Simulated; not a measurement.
# HfS: a line through a two-coordinate scan, part 2 of 2

How does the energy of HfS (P-6m2, No. 187; 2 atoms in the cell) vary with lattice constant a (and b), at lattice constant c = 3.728 Å?

DFT PBE, scalar-relativistic, plane waves, PAW. The steps go on from the part before.

### 6 Point (3.477 Å, 3.728 Å)

input.yaml

```yaml
crystal:
  lattice:
    - [3.4773, 0.0, 0.0]
    - [-1.73865, 3.0114301366, 0.0]
    - [0.0, 0.0, 3.7281]
  atoms:
    - { symbol: Hf, position: [0.0, 0.0, 0.0] }
    - { symbol: S, position: [0.6666666667, 0.3333333333, 0.5] }
basis:
  ecutwfc: 420
kpoints:
  mp_grid: { grid: [15, 15, 14] }
hamiltonian:
  xc: pbe
  pseudopotentials: { kind: paw, paw: { folder: soft_1 } }
scf:
  occupations: { method: gaussian, width: 0.15 }
output:
  forces: true
  stress: true
  eigenvalues: true
```

Command:

```bash
> dft run input.yaml --threads 1 --pin off --max-ram 2048MiB --backend cpu --events-out ev --progress --plain --runs-dir out
```

Standard output:

```text
Warning: RAYON_NUM_THREADS=1 ignored (pool sized by the plan → 1); use --threads N
Engine: dft, aarch64-unknown-linux-gnu
Pseudopotentials: kind: paw
Pseudopotential: Hf, paw, valence charge 26, recommended cutoff 420 eV (normal), <dir>
Pseudopotential: S, paw, valence charge 6, recommended cutoff 420 eV (normal), <dir>
Functional definition: PBE
  parameter kappa = 0.804
  parameter beta = 0.06672455060314922
  exchange = pbe_x(kappa = kappa, mu = beta*pi^2/3)
  correlation = pbe_c(beta = beta)
Crystal: 2 atoms, lattice volume = 39.039 Å³
Basis set: ecut = 420 eV, 775 PW (Γ), exchange–correlation on 48×48×50 points (8 copies of the dense FFT grid, shifted against one another)
Bands: 20, of which v1, the nominal top of the filled ones, is band 16 counted from 1 (15 counted from 0)
Symmetry: 12 space group operations
Space group: P-6m2 (ITA 187), of the structure as read, at distance tolerance 3.4e-5 Å
k-points: 216 of 3150 (time reversal used)
Non-local potential: Hf, projectors of the file, l = 0: 3, l = 1: 2, l = 2: 2, l = 3: 3
Non-local potential: S, projectors of the file, l = 0: 2, l = 1: 2, l = 2: 1
PAW form: soft (Blöchl's): semilocal exchange-correlation on the pseudo side does not see the compensation charge
PAW one-centre angular grid: Hf, 590 points (default); XC on 64 Gauss nodes
PAW one-centre angular grid: S, 110 points (default); XC on 64 Gauss nodes
Initial density: superposition of atomic densities (chi_scale 0.1, normalization cell, long waves kept (reshape's long-wave potential 0.00 eV rms))
Initial wavefunctions: pseudopotential atomic-orbital guess
Functional: x = pbe(κ = 0.804, μ = 0.2195149727645171), c = pbe(β = 0.06672455060314922)
SCF iter   1: F=—  HF=-16627.324957 eV  |F-HF|=—  |Δ(HF+E_count)|=         —  Δρ=4.58e-2  dr2=1.26e0  ethr=3.10e-3  ⟨swp⟩=5.9  Hψ=19619  notcnv=0
preconditioner: auto → none  [metal: Δε(μ)=0.053 eV  Ē_g=17.315 eV  σ=0.150 eV  W_gap=0.19  n_scr=8 (ndim 8)  ℏωp=32.6 eV  f_vac=0.000  D(μ)=0.16/eV (n_scr^D=0)  sad-step TF]
SCF iter   2: F=—  HF=-16627.174850 eV  |F-HF|=—  |Δ(HF+E_count)|=   1.50e-1  Δρ=2.99e-2  dr2=6.46e-1  ethr=3.10e-3  ⟨swp⟩=1.4  Hψ=6192  notcnv=0
SCF iter   3: F=—  HF=-16627.017078 eV  |F-HF|=—  |Δ(HF+E_count)|=   1.58e-1  Δρ=6.62e-3  dr2=2.28e-2  ethr=2.02e-3  ⟨swp⟩=2.9  Hψ=7667  notcnv=0
SCF iter   4: F=—  HF=-16626.995714 eV  |F-HF|=—  |Δ(HF+E_count)|=   2.14e-2  Δρ=3.86e-3  dr2=2.65e-3  ethr=7.12e-5  ⟨swp⟩=2.0  Hψ=9593  notcnv=0
SCF iter   5: F=—  HF=-16626.995693 eV  |F-HF|=—  |Δ(HF+E_count)|=   2.16e-5  Δρ=3.27e-4  dr2=3.82e-5  ethr=8.29e-6  ⟨swp⟩=2.0  Hψ=6733  notcnv=0
SCF iter   6: F=—  HF=-16626.995663 eV  |F-HF|=—  |Δ(HF+E_count)|=   2.93e-5  Δρ=8.26e-5  dr2=1.32e-6  ethr=1.19e-7  ⟨swp⟩=2.0  Hψ=7112  notcnv=0
SCF iter   7: F=-16626.995663 eV  HF=-16626.995663 eV  |F-HF|=1.01e-8  |Δ(HF+E_count)|=   2.98e-7  Δρ=1.17e-5  dr2=3.37e-8  ethr=3.13e-10  ⟨swp⟩=7.7  Hψ=24744  notcnv=0
SCF 1 converged in 7 iterations: F = -16626.995663 eV  dr2 = 3.37e-8
SCF converged after 7 iterations
Free energy (F): -16626.995663 eV
Harris-Foulkes:  -16626.995663 eV  (|F-HF|=1.01e-8)
Internal energy: -16626.994051 eV  (E = F + TS)
E sigma→0 (E₀):  -16626.994857 eV
Entropy (-TS):   -0.001612 eV (-0.806 meV/atom)
Fermi energy:    15.055720 eV
--- Per-component energies (eV) ---
  E_band       = -82.543806
  E_kinetic    = 509.257183
  E_local      = -7284.551583  (includes V_loc(G=0)·N_el)
  E_nonlocal   = 92.438314
  E_hartree    = 3500.104083
  E_xc         = -354.052752
  E_vxc        = -335.947351  (∫ρ·V_xc dr)
  E_paw        = -8303.668778  (= ΣΔE_a)
  E_vpaw       = -63.945360  (= ΣTr[D̂ρ^β])
  E_aug_tail   = 0.000088  (compensation charges beyond the density's cutoff)
  E_ewald      = -4786.520606
  E_smearing   = -0.001612  (= −TS)
  E_closure    = -0.000000  (closes the sum)
  Σ components = -16626.995663   (vs F -16626.995663, Δ=0.00e0)
--- Forces (eV/Å), atoms counted from 1 ---
  atom   1  Hf    -0.00000000    -0.00000000     0.00000000
  atom   2  S     -0.00000000    -0.00000000     0.00000000
  max |Σ_I F_I| component: 1.30e-16 eV/Å
--- Stress (GPa, compression-positive) ---
      -11.721378       0.000000      -0.000000
        0.000000     -11.721378      -0.000000
       -0.000000      -0.000000     -19.203596
  P = ⅓ Tr σ = -14.2155 GPa (-142.155 kbar)
--- Band table (eV; the first three rows and the last of 216) ---
  k-point 0: bands = ["-48.1402", "-16.8455", "-16.5600", "-16.5600", "-0.5202", "1.8931", "1.8994", "1.8994", "1.9017", "1.9017", "1.9452", "1.9738", "10.8970", "11.5977", "11.5977", "12.0335", "15.9843", "17.1774", "17.1774", "17.2967"]
  k-point 1: bands = ["-48.1401", "-16.8511", "-16.5596", "-16.5596", "-0.4782", "1.8928", "1.8996", "1.8996", "1.9017", "1.9017", "1.9450", "1.9738", "10.3812", "11.6156", "11.6156", "12.5147", "16.1220", "16.6689", "16.6690", "17.7471"]
  k-point 2: bands = ["-48.1398", "-16.8667", "-16.5584", "-16.5584", "-0.3572", "1.8920", "1.8995", "1.8995", "1.9022", "1.9022", "1.9443", "1.9738", "9.5434", "11.6658", "11.6658", "13.2666", "16.1442", "16.1442", "16.5092", "18.0517"]
  k-point 215: bands = ["-48.1257", "-16.8930", "-16.7326", "-16.7160", "0.9550", "1.8995", "1.8999", "1.9000", "1.9065", "1.9427", "1.9629", "1.9989", "8.5983", "9.0250", "10.0080", "14.5452", "16.9158", "17.9652", "18.1826", "19.4604"]
```

Wall time 28 s (1 thread of Arm Neoverse N1, shared host); peak memory 0.43 GiB.

Energy on the map's scale: 131 meV/atom.

### 7 Point (3.557 Å, 3.728 Å)

input.yaml: that of step 6 with these lines changed.

```diff
@@ -2,4 +2,4 @@
   lattice:
-    - [3.4773, 0.0, 0.0]
-    - [-1.73865, 3.0114301366, 0.0]
+    - [3.5566, 0.0, 0.0]
+    - [-1.7783, 3.0801059511, 0.0]
     - [0.0, 0.0, 3.7281]
```

Command:

```bash
> dft run input.yaml --threads 1 --pin off --max-ram 2048MiB --backend cpu --events-out ev --progress --plain --runs-dir out
```

Standard output:

```text
Warning: RAYON_NUM_THREADS=1 ignored (pool sized by the plan → 1); use --threads N
Engine: dft, aarch64-unknown-linux-gnu
Pseudopotentials: kind: paw
Pseudopotential: Hf, paw, valence charge 26, recommended cutoff 420 eV (normal), <dir>
Pseudopotential: S, paw, valence charge 6, recommended cutoff 420 eV (normal), <dir>
Functional definition: PBE
  parameter kappa = 0.804
  parameter beta = 0.06672455060314922
  exchange = pbe_x(kappa = kappa, mu = beta*pi^2/3)
  correlation = pbe_c(beta = beta)
Crystal: 2 atoms, lattice volume = 40.840 Å³
Basis set: ecut = 420 eV, 787 PW (Γ), exchange–correlation on 48×48×50 points (8 copies of the dense FFT grid, shifted against one another)
Bands: 20, of which v1, the nominal top of the filled ones, is band 16 counted from 1 (15 counted from 0)
Symmetry: 12 space group operations
Space group: P-6m2 (ITA 187), of the structure as read, at distance tolerance 3.4e-5 Å
k-points: 216 of 3150 (time reversal used)
Non-local potential: Hf, projectors of the file, l = 0: 3, l = 1: 2, l = 2: 2, l = 3: 3
Non-local potential: S, projectors of the file, l = 0: 2, l = 1: 2, l = 2: 1
PAW form: soft (Blöchl's): semilocal exchange-correlation on the pseudo side does not see the compensation charge
PAW one-centre angular grid: Hf, 590 points (default); XC on 64 Gauss nodes
PAW one-centre angular grid: S, 110 points (default); XC on 64 Gauss nodes
Initial density: superposition of atomic densities (chi_scale 0.1, normalization cell, long waves kept (reshape's long-wave potential 0.00 eV rms))
Initial wavefunctions: pseudopotential atomic-orbital guess
Functional: x = pbe(κ = 0.804, μ = 0.2195149727645171), c = pbe(β = 0.06672455060314922)
SCF iter   1: F=—  HF=-16627.135224 eV  |F-HF|=—  |Δ(HF+E_count)|=         —  Δρ=4.42e-2  dr2=1.17e0  ethr=3.10e-3  ⟨swp⟩=5.9  Hψ=19668  notcnv=0
preconditioner: auto → none  [metal: Δε(μ)=0.024 eV  Ē_g=12.866 eV  σ=0.150 eV  W_gap=0.09  n_scr=8 (ndim 8)  ℏωp=28.5 eV  f_vac=0.000  D(μ)=0.17/eV (n_scr^D=0)  sad-step TF]
SCF iter   2: F=—  HF=-16626.994610 eV  |F-HF|=—  |Δ(HF+E_count)|=   1.41e-1  Δρ=2.84e-2  dr2=5.80e-1  ethr=3.10e-3  ⟨swp⟩=1.2  Hψ=6121  notcnv=0
SCF iter   3: F=—  HF=-16626.859818 eV  |F-HF|=—  |Δ(HF+E_count)|=   1.35e-1  Δρ=6.13e-3  dr2=1.71e-2  ethr=1.81e-3  ⟨swp⟩=2.9  Hψ=7781  notcnv=0
SCF iter   4: F=—  HF=-16626.838993 eV  |F-HF|=—  |Δ(HF+E_count)|=   2.08e-2  Δρ=3.48e-3  dr2=2.25e-3  ethr=5.35e-5  ⟨swp⟩=2.1  Hψ=9567  notcnv=0
SCF iter   5: F=—  HF=-16626.839030 eV  |F-HF|=—  |Δ(HF+E_count)|=   3.65e-5  Δρ=3.00e-4  dr2=3.80e-5  ethr=7.03e-6  ⟨swp⟩=2.0  Hψ=6771  notcnv=0
SCF iter   6: F=—  HF=-16626.838993 eV  |F-HF|=—  |Δ(HF+E_count)|=   3.65e-5  Δρ=8.31e-5  dr2=1.39e-6  ethr=1.19e-7  ⟨swp⟩=2.0  Hψ=7603  notcnv=0
SCF iter   7: F=-16626.838993 eV  HF=-16626.838993 eV  |F-HF|=3.53e-9  |Δ(HF+E_count)|=   1.43e-7  Δρ=1.13e-5  dr2=3.30e-8  ethr=3.13e-10  ⟨swp⟩=7.7  Hψ=24785  notcnv=0
SCF 1 converged in 7 iterations: F = -16626.838993 eV  dr2 = 3.30e-8
SCF converged after 7 iterations
Free energy (F): -16626.838993 eV
Harris-Foulkes:  -16626.838993 eV  (|F-HF|=3.53e-9)
Internal energy: -16626.837289 eV  (E = F + TS)
E sigma→0 (E₀):  -16626.838141 eV
Entropy (-TS):   -0.001704 eV (-0.852 meV/atom)
Fermi energy:    14.326318 eV
--- Per-component energies (eV) ---
  E_band       = -108.803625
  E_kinetic    = 507.103479
  E_local      = -7394.618425  (includes V_loc(G=0)·N_el)
  E_nonlocal   = 92.267338
  E_hartree    = 3542.157071
  E_xc         = -353.143756
  E_vxc        = -334.736775  (∫ρ·V_xc dr)
  E_paw        = -8303.288754  (= ΣΔE_a)
  E_vpaw       = -63.131374  (= ΣTr[D̂ρ^β])
  E_aug_tail   = 0.000084  (compensation charges beyond the density's cutoff)
  E_ewald      = -4717.314326
  E_smearing   = -0.001704  (= −TS)
  E_closure    = -0.000000  (closes the sum)
  Σ components = -16626.838993   (vs F -16626.838993, Δ=0.00e0)
--- Forces (eV/Å), atoms counted from 1 ---
  atom   1  Hf     0.00000000     0.00000000     0.00000000
  atom   2  S     -0.00000000     0.00000000     0.00000000
  max |Σ_I F_I| component: 7.40e-17 eV/Å
--- Stress (GPa, compression-positive) ---
      -15.959729       0.000000      -0.000000
        0.000000     -15.959729       0.000000
       -0.000000       0.000000     -20.567834
  P = ⅓ Tr σ = -17.4958 GPa (-174.958 kbar)
--- Band table (eV; the first three rows and the last of 216) ---
  k-point 0: bands = ["-49.0339", "-17.7110", "-17.4617", "-17.4617", "-1.0631", "0.9987", "1.0011", "1.0011", "1.0034", "1.0034", "1.0506", "1.0707", "10.2946", "10.7525", "10.7525", "11.5000", "14.8157", "16.2905", "16.2905", "16.4459"]
  k-point 1: bands = ["-49.0338", "-17.7161", "-17.4613", "-17.4613", "-1.0237", "0.9984", "1.0013", "1.0013", "1.0033", "1.0033", "1.0504", "1.0707", "9.7961", "10.7699", "10.7699", "11.9600", "14.9580", "15.8144", "15.8144", "16.8641"]
  k-point 2: bands = ["-49.0335", "-17.7306", "-17.4602", "-17.4602", "-0.9103", "0.9977", "1.0013", "1.0013", "1.0037", "1.0037", "1.0498", "1.0707", "8.9699", "10.8185", "10.8185", "12.6893", "15.3066", "15.3066", "15.3584", "17.1535"]
  k-point 215: bands = ["-49.0231", "-17.7655", "-17.5942", "-17.5812", "0.2648", "1.0024", "1.0027", "1.0029", "1.0068", "1.0457", "1.0617", "1.1071", "8.0402", "8.3439", "9.3451", "13.8499", "16.0187", "16.9611", "17.2634", "18.4735"]
```

It took 30 s on 1 thread of Arm Neoverse N1, shared host; peak memory 0.44 GiB.

On the map this point reads 209 meV/atom.

### 8 Results

What follows sums up all 2 parts.

```
lattice constant a (and b) (Å)  step  energy (meV/atom)  slope (meV/atom per Å)  pressure (GPa)
                         3.160     3                160                   −1242            10.6
                         3.239     –                 88                    −588             2.2
                         3.319     4                 64                     −35            −4.6
                         3.398     5                 81                     432           −10.0
                         3.477     6                131                     821           −14.2
                         3.557     7                209                    1144           −17.5
                         3.636     –                311                    1408           −20.0
```

Energies count from the relaxed crystal. Rows without a step come from runs not printed here or follow by symmetry. Slopes come from the forces (and the stress, where the cell changes), not from differences of energies.

What this shows: Along the line the energy is lowest at 3.319 Å, 64 meV/atom from the zero. Energies and slopes round the minimum, fitted together, put the minimum at 3.3243 Å, with a curvature of about 6300 meV/atom per Å². The well is lopsided: two grid steps out, the energy rises by 96 meV/atom towards smaller values and 66 meV/atom towards larger ones. The highest point computed, at 3.636 Å, lies 246 meV/atom above the lowest. This is one cut through a surface in two coordinates; the map's lowest point lies off it. Spin-orbit coupling is left out for Hf.
